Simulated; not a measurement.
# NbW under changes of volume

One of the cells (16.911 Å³/atom); the others are scaled copies at fixed shape and fractional positions:

```xyz
2
Lattice="1.6174 -2.2736 0.0000 1.6174 2.2736 0.0000 0.0000 0.0000 4.5985" Properties=species:S:1:pos:R:3 pbc="T T T"
W     1.6174    0.0000    2.2992
Nb    0.0000    0.0000    0.0000
```

The cell comes from a database or a generator and needn't be the stable form of this composition.

```yaml
Program: an electronic-structure code
Functional: LDA
Potentials_or_basis: all-electron LAPW, scalar-relativistic
Cutoff: 273 eV (chosen from the basis error)
Basis_error_allowed: 0.001 eV/atom
k_mesh: 10 × 10 × 6
Occupations: fermi-dirac, width 0.05 eV
Spin: no spin polarisation
```

```tsv
volume (Å³/atom)	energy over the lowest point (meV/atom)	pressure (GPa)
15.896	1.90	3.7
16.234	0.00	-1.9
16.572	?	?
16.911	28.79	-11.4
17.249	57.29	-15.4
17.587	93.91	-19.1
17.925	137.80	-22.3
```

Q: What does the run at 16.572 Å³/atom give?

A: Energy over the lowest point 9.34 meV/atom; pressure -6.9 GPa.

Worked out: A Birch-Murnaghan fit of order 3 (a polynomial in V^(-2/3)) to the other rows has its minimum at 16.12 Å³/atom with B0 = V·E''(V) = 263 GPa and B' = 4.2 at fixed shape and positions, which overstates the stiffness. It gives 9.32 meV/atom at 16.572 Å³/atom, against the run's 9.34, and -dE/dV = -6.9 GPa, against -6.9.

Energies are extrapolated to zero smearing.

The runs don't all hold the same shells in valence.

Time and hardware: 7 timed runs behind this (LDA single point; inputs of 2 atoms) needed 99 s to 1.8 min of wall time each (median 1.7 min), on one thread of Intel Xeon at 2.5 GHz (Skylake/Cascade Lake). Launch command: `dft run input.yaml --threads 1 --pin off --max-ram 3072MiB --backend cpu --events-out ev --progress --plain --runs-dir out`. The hosts were shared with other jobs. The program was a development build.
